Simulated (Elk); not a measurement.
Wanted: the native input for an Elk 11.2.3 (patched build) run.

- Task: single point
- Functional: PBE
- Potentials or basis: APW+lo converged
- rgkmax: 10
- k mesh: 7 × 7 × 7
- Occupations: fermi-dirac, width 0.05 eV
- Spin: no spin polarisation
- tasks: [0, 33, 43, 53]
- Muffin-tin radii: Bi 2.8, Te 2.6 bohr
- gmaxvr: 20
- lmaxapw: 10
- lmaxo: 10
- nrmtscf: 1.5
- nxlo: 2
- lorbcnd: yes
- nempty: 8
- epspot: 1e-06
- epsengy: 1e-05
- maxscl: 120
- tforce: yes
- tshift: no

Crystal: BiTe.

```
Bi Te
1.0
     2.42271    1.39875    3.31729
    -2.42271    1.39875    3.31729
     0.00000   -2.79750    3.31729
Bi Te
1 1
Direct
  0.50000 0.50000 0.50000
  0.00000 0.00000 0.00000
```

The cell comes from a database or a generator and needn't be the stable form of this composition.

The input as run:

elk.in

```
tasks
  0
  33
  43
  53

xctype
  20

rgkmax
  10.0

gmaxvr
  20.0

lmaxapw
  10

lmaxo
  10

nrmtscf
  1.5

nxlo
  2

lorbcnd
  .true.

nempty
  8

epspot
  1e-06

epsengy
  1e-05

maxscl
  120

stype
  3

swidth
  0.001837466

tforce
  .true.

plot3d
  0 0 0
  1 0 0
  0 1 0
  0 0 1
  22 22 22

tshift
  .false.

sppath
  './'

avec
  4.57825417059 2.64325627782 6.26877326943
  -4.57825417059 2.64325627782 6.26877326943
  0.00000000000 -5.28651255565 6.26877326943

atoms
  2
  'Bi.in'
  1
  0.5000000000 0.5000000000 0.5000000000   0.000 0.000 0.000
  'Te.in'
  1
  0.0000000000 0.0000000000 0.0000000000   0.000 0.000 0.000

ngridk
  7 7 7
```

Bi.in

```
 'Bi'                                       : spsymb
 'bismuth'                                  : spname
  -83.0000                                  : spzn
   380947.9285                              : spmass
  0.219529E-06    2.8000    49.7254    700    : rminsp, rmt, rmaxsp, nrmt
  24                                        : nstsp
   1   0   1   2.00000  T                   : nsp, lsp, ksp, occsp, spcore
   2   0   1   2.00000  T
   2   1   1   2.00000  T
   2   1   2   4.00000  T
   3   0   1   2.00000  T
   3   1   1   2.00000  T
   3   1   2   4.00000  T
   3   2   2   4.00000  T
   3   2   3   6.00000  T
   4   0   1   2.00000  T
   4   1   1   2.00000  T
   4   1   2   4.00000  T
   4   2   2   4.00000  T
   4   2   3   6.00000  T
   4   3   3   6.00000  T
   4   3   4   8.00000  T
   5   0   1   2.00000  T
   5   1   1   2.00000  T
   5   1   2   4.00000  T
   5   2   2   4.00000  F
   5   2   3   6.00000  F
   6   0   1   2.00000  F
   6   1   1   1.00000  F
   6   1   2   2.00000  F
   1                                        : apword
    0.1500   0  F                           : apwe0, apwdm, apwve
   0                                        : nlx
   5                                        : nlorb
   0   2                                    : lorbl, lorbord
    0.1500   0  F                           : lorbe0, lorbdm, lorbve
    0.1500   1  F
   1   2                                    : lorbl, lorbord
    0.1500   0  F                           : lorbe0, lorbdm, lorbve
    0.1500   1  F
   2   2                                    : lorbl, lorbord
    0.1500   0  F                           : lorbe0, lorbdm, lorbve
    0.1500   1  F
   2   2                                    : lorbl, lorbord
    0.1500   0  F                           : lorbe0, lorbdm, lorbve
   -0.9498   0  T
   0   2                                    : lorbl, lorbord
    0.1500   0  F                           : lorbe0, lorbdm, lorbve
   -0.5393   0  T
```

Te.in

```
 'Te'                                       : spsymb
 'tellurium'                                : spname
  -52.0000                                  : spzn
   232600.5708                              : spmass
  0.277350E-06    2.6000    40.9670    600    : rminsp, rmt, rmaxsp, nrmt
  17                                        : nstsp
   1   0   1   2.00000  T                   : nsp, lsp, ksp, occsp, spcore
   2   0   1   2.00000  T
   2   1   1   2.00000  T
   2   1   2   4.00000  T
   3   0   1   2.00000  T
   3   1   1   2.00000  T
   3   1   2   4.00000  T
   3   2   2   4.00000  T
   3   2   3   6.00000  T
   4   0   1   2.00000  T
   4   1   1   2.00000  T
   4   1   2   4.00000  T
   4   2   2   4.00000  F
   4   2   3   6.00000  F
   5   0   1   2.00000  F
   5   1   1   2.00000  F
   5   1   2   2.00000  F
   1                                        : apword
    0.1500   0  F                           : apwe0, apwdm, apwve
   0                                        : nlx
   5                                        : nlorb
   0   2                                    : lorbl, lorbord
    0.1500   0  F                           : lorbe0, lorbdm, lorbve
    0.1500   1  F
   1   2                                    : lorbl, lorbord
    0.1500   0  F                           : lorbe0, lorbdm, lorbve
    0.1500   1  F
   2   2                                    : lorbl, lorbord
    0.1500   0  F                           : lorbe0, lorbdm, lorbve
    0.1500   1  F
   2   2                                    : lorbl, lorbord
    0.1500   0  F                           : lorbe0, lorbdm, lorbve
   -1.5022   0  T
   0   2                                    : lorbl, lorbord
    0.1500   0  F                           : lorbe0, lorbdm, lorbve
   -0.5594   0  T
```

Potentials or basis: APW+lo converged.

Run with:

```console
$ OMP_NUM_THREADS=2 elk
```

Results of the run:

```json
{"Band gap on the k mesh": "none (metal or under the smearing width)", "Density of states at the Fermi level": "1.34 states/eV per cell"}
```

Caveat: spin-orbit coupling is left out, which moves the levels of the heavy elements; some core charge leaks from the spheres.

Run time: 100 s on 2 threads of Arm Neoverse V2, on a shared host, peak memory 0.31 GiB.
